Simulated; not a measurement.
**LiPt: response to a shear that moves c along a**

An exercise on one series of results from a longer session: the logs are not shown, and one member is left open.

Program: an electronic-structure code. Level of theory: DFT PBEsol, scalar-relativistic, plane waves, PAW. These are calculated values, not measurements.

2 further runs of the same task are left out: 2 set aside as unsound or not needed.

**Starting point**

It takes space group P-6m2 (No. 187, hexagonal). Conventional cell: a = 2.720 Å, b = 2.720 Å, c = 4.206 Å, α = 90.00°, β = 90.00°, γ = 120.00°. Li (site symmetry -6m2) is surrounded by 6 Pt at 2.62 Å and 6 Li at 2.72 Å. Pt (site symmetry -6m2) has 6 Li at 2.62 Å and 6 Pt at 2.72 Å as nearest neighbours.

Structure file:

```cif
data_structure
_symmetry_space_group_name_H-M 'P 1'
_symmetry_Int_Tables_number 1
_cell_length_a 2.7196
_cell_length_b 2.7196
_cell_length_c 4.2064
_cell_angle_alpha 90.000
_cell_angle_beta 90.000
_cell_angle_gamma 120.000
_cell_volume 26.94
loop_
_atom_site_label
_atom_site_type_symbol
_atom_site_fract_x
_atom_site_fract_y
_atom_site_fract_z
_atom_site_occupancy
Li1 Li 0.00000 0.00000 0.50000 1
Pt1 Pt 0.66667 0.33333 0.00000 1
```

This cell was relaxed beforehand with the same method: volume 13.47 Å³/atom, gap on the mesh none (metal).

The unstrained cell was computed beforehand with the same settings: E(σ→0) = -12587.9534 eV for 2 atoms, gap none (metal).

The first run:

The input, input.yaml:

```yaml
crystal:
  lattice:
    - [2.7195975634, 0.0, 0.0]
    - [-1.3597987817, 2.355240578, 0.0]
    - [0.0630952501, 0.0, 4.2063500064]
  atoms:
    - { symbol: Li, position: [0.0, 0.0, 0.5] }
    - { symbol: Pt, position: [0.6666666667, 0.3333333333, 0.0] }
basis:
  ecutwfc: 420
kpoints:
  mp_grid: { grid: [18, 18, 10] }
hamiltonian:
  xc: pbesol
scf:
  occupations: { method: gaussian, width: 0.1 }
output:
  forces: true
  stress: true
  eigenvalues: true
relax:
  adjacent_minimum: "off"
  f_tol: 0.008
  max_steps: 40
```

Steps of the session up to this table: At +1.5 %; Strain +3.0 %; The cell strained by +4.5 %; At +6.0 %; At +9.0 %.

One table of the session follows, with a row left open; its other results are not shown here.

It belongs to the step «Energy and stress against strain (a metal throughout)». Lengths are those of the vectors of the cell that was run; stresses in GPa:

| strain (%) | ΔE (meV/atom) | c (Å) |
| --- | --- | --- |
| +0.0 | 0.0 | 4.206 |
| +1.5 | 0.3 | 4.207 |
| +3.0 | 1.0 | 4.208 |
| +4.5 | 2.3 | 4.211 |
| +6.0 | ? | ? |
| +9.0 | 8.8 | 4.223 |

**Question.** Estimate the row for strain (%) = +6.0.

Worked estimate for «ΔE (meV/atom)». A straight line through the neighbours (4.5, 2.3) and (9.0, 8.8) gives 2.3 + (8.8 − 2.3) × (6.0 − 4.5) / (9.0 − 4.5) = 4.5; a parabola fitted to 3 rows on both sides gives 4.0.

As computed: ΔE (meV/atom): 4.0; c (Å): 4.214. In «ΔE (meV/atom)» the line misses by +0.5 and the parabola by 0.0.

ΔE is over the unstrained cell. Stress in GPa, positive in compression, on the Cartesian axes of the input. 

Limits of these values: Warnings in the runs' records: stress scf threshold loose.

Wall-clock times with 2 atoms in the input: PBEsol single point, 6.8 s on one thread (processor not recorded); PBEsol relaxation (5 runs), 26 to 41 s each on one thread (processor not recorded); PBEsol cell relaxation, 43 s on one thread of Intel Xeon Platinum 8375C (Ice Lake). Launch command of the longest: `dft run input.yaml --threads 1 --pin off --max-ram 3072MiB --backend cpu --events-out ev --progress --plain --runs-dir out`. This isn't a like-for-like benchmark. Some hosts were shared, and the program was a development build.
